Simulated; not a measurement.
## Cu3N: stiffness from a series of strains

```
CELL_PARAMETERS angstrom
3.81400 0.00000 0.00000
0.00000 3.81400 0.00000
0.00000 0.00000 3.81400
ATOMIC_POSITIONS crystal
Cu 0.50000 0.00000 0.00000
Cu 0.00000 0.50000 0.00000
Cu 0.00000 0.00000 0.50000
N 0.00000 0.00000 0.00000
```

Atoms are numbered in the order listed.

The geometry is COD entry 1536894, unchecked; take it as a test cell.

All numbers below come from DFT, PBEsol, all-electron LAPW, scalar-relativistic.

Settings: a Γ-centred 10×10×10 k mesh, Fermi–Dirac smearing of 0.08 eV, basis error target 1 meV/atom, no spin polarisation.

The strain is applied along the Cartesian axes of the cell as listed (the other components stay zero). Fractional coordinates are held (clamped ions).

σ is the change of stress from the unstrained cell, whose pressure is -4.83 GPa (positive in compression); in σ tension is positive, so slopes are stress–strain coefficients at that pressure.

Only quantities that a quadratic follows smoothly over the whole series are listed; rougher ones are left out.

| εxx = εyy | σzz (GPa) | σxx (GPa) |
| --- | --- | --- |
| -0.0200 | -2.13 | -6.51 |
| 0.0000 | 0.00 | 0.00 |
| 0.0100 | 0.95 | 2.65 |
| 0.0200 | 1.84 | 4.94 |

**Question.** Fit the series and read off the stiffness at zero strain.

**Answer.** Least-squares fits y = p0 + p1 x + p2 x² to the rows give σzz (GPa): p1 = 99.2, p2 = -360; σxx (GPa): p1 = 286, p2 = -1900. So 2 C12 = 99 GPa and C11 + C12 = 286 GPa.

**Question.** One run, at εxx = εyy = -0.0100, is withheld. Predict its row.

**Answer.** The fits give -1.03, -3.06; the run gave -1.03, -3.04.

Time and hardware: 5 timed runs behind this (inputs of 4 atoms) took 2 to 2.7 min of wall time each (median 2.6 min), on one thread of Arm Neoverse V1 or Arm Neoverse V2. Launch command: `dft run input.yaml --threads 1 --pin off --max-ram 4096MiB --backend cpu --events-out ev --progress --plain --runs-dir out`. The hosts were shared with other jobs. The program was a development build.
